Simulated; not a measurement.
Cs2O: deformation potentials from a series

```xyz
3
Lattice="2.1280 1.2286 6.3300 -2.1280 1.2286 6.3300 0.0000 -2.4572 6.3300" Properties=species:S:1:pos:R:3 pbc="T T T"
Cs    0.0000    0.0000    4.8614
Cs    0.0000    0.0000   14.1286
O     0.0000    0.0000    0.0000
```

Atoms are numbered in the order listed.

The cell is COD entry 9009127, as deposited and not checked against the literature; nothing was relaxed.

No spin–orbit coupling, which matters for the heavy atoms here.

These are results of DFT, LDA, all-electron LAPW, scalar-relativistic, not measurements.

Sampling and basis: a Γ-centred 8×8×8 k mesh, Fermi–Dirac smearing of 0.03 eV, basis error target 1 meV/atom, no spin polarisation.

The cell is scaled evenly. Fractional coordinates are held (clamped ions).

The valence-band top of this crystal doesn't lie at Γ but 0.64 eV above the top filled level there.

Only quantities that a quadratic follows smoothly over the whole series are listed; rougher ones are left out.

| ln(V/Vcell) | direct gap at Γ (eV) | smallest gap on mesh and path (eV) |
| --- | --- | --- |
| -0.0619 | 1.914 | 1.138 |
| -0.0408 | 1.797 | 1.070 |
| -0.0101 | 1.633 | 0.975 |
| 0.0000 | 1.581 | 0.945 |
| 0.0100 | 1.531 | 0.915 |
| 0.0198 | 1.482 | 0.886 |
| 0.0392 | 1.388 | 0.831 |
| 0.0583 | 1.299 | 0.778 |

Q: Fit the series and give the slopes at zero strain.

A: Least-squares fits y = p0 + p1 x + p2 x² to the rows give direct gap at Γ (eV): p1 = -5.1, p2 = 4.5; smallest gap on mesh and path (eV): p1 = -2.99, p2 = 2.2. So dEg/dln V = -5.1 eV for the direct gap at Γ, which isn't the fundamental gap here: that one has dEg/dln V = -3.0 eV. Semilocal gaps are too small, but their slopes carry over better.

Q: One run, at ln(V/Vcell) = -0.0202, is withheld. Predict its row.

A: The fits give 1.686, 1.006; the run gave 1.686, 1.006.

Run times: 9 timed runs behind this (inputs of 3 atoms) took 38 s to 1.7 min of wall time each (median 67 s), on one thread of various Arm Neoverse and Intel Xeon processors. Launch command: `dft run input.yaml --threads 1 --pin off --max-ram 4096MiB --backend cpu --events-out ev --progress --plain --runs-dir out`. The hosts were shared, and the program was a development build.
